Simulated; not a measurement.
# ZnSe: the cell at several levels of theory

An exercise on one series of results from a longer session: the logs are not shown, and one member is left open.

The runs shown are made with an electronic-structure code. PAW datasets, plane waves, zero pressure. Computed at 0 K without zero-point motion; spin polarisation is off.

## The system as given

The symmetry is P6_3mc (No. 186, hexagonal); conventional cell a = 3.980 Å, c = 6.530 Å, 22.39 Å³ an atom. Around Zn lie 4 Se at 2.42–2.51 Å; around Se lie 4 Zn at 2.42–2.51 Å.

The structure in full:

```xyz
4
Lattice="3.9800 0.0000 0.0000 -1.9900 3.4468 0.0000 0.0000 0.0000 6.5300" Properties=species:S:1:pos:R:3 pbc="T T T"
Zn    0.0000    2.2979    0.0000
Zn    1.9900    1.1489    3.2650
Se    0.0000    2.2979    2.5141
Se    1.9900    1.1489    5.7791
```

Set-up of the first run:

Contents of input.yaml:

```yaml
crystal:
  lattice:
    - [3.98, 0.0, 0.0]
    - [-1.99, 3.4467811071, 0.0]
    - [0.0, 0.0, 6.53]
  atoms:
    - { symbol: Zn, position: [0.3333333333, 0.6666666667, 0.0] }
    - { symbol: Zn, position: [0.6666666667, 0.3333333333, 0.5] }
    - { symbol: Se, position: [0.3333333333, 0.6666666667, 0.385] }
    - { symbol: Se, position: [0.6666666667, 0.3333333333, 0.885] }
kpoints:
  mp_grid: { grid: [6, 6, 4] }
hamiltonian:
  xc: pbe
scf:
  occupations: { method: fermi_dirac, width: 0.02 }
relax:
  f_tol: 0.005
  cell: {}
```

Launch:

```
$ dft run input.yaml --threads 2 --pin off --max-ram 2211MiB --backend cpu --events-out ev --progress --plain --runs-dir out
```

Steps of the session up to this table: Relaxation with PBE; Relaxing with r2SCAN; Relaxing with PBEsol; Relaxing with LDA.

One table of the session follows, with a row left open; its other results are not shown here.

| level | a (Å) | c (Å) | volume (Å³/atom) |
| --- | --- | --- | --- |
| PBE | ? | ? | ? |
| r2SCAN | 4.000 | 6.569 | 22.755 |
| PBEsol | 3.977 | 6.531 | 22.370 |
| LDA | 3.929 | 6.458 | 21.586 |

Estimate the missing values for PBE.

The run gave: a (Å): 4.049; c (Å): 6.643; volume (Å³/atom): 23.585. In the column «a (Å)» it is the highest.

**Reading.** The first relaxation changed the volume by +5.3 % from the start. LDA gives the smallest cell and PBE the largest; they differ by 9.3 % in volume, a mean of 3.0 % in length.

Wall time of the runs with 4 atoms in the input: PBEsol relaxation, 23 s; PBE relaxation, 25 s; LDA relaxation, 27 s; r2SCAN relaxation, 57 s. They ran on 2 threads of Arm Neoverse N1. Each time covers all that its run computed. The hosts were shared with other jobs. The program was a development build.
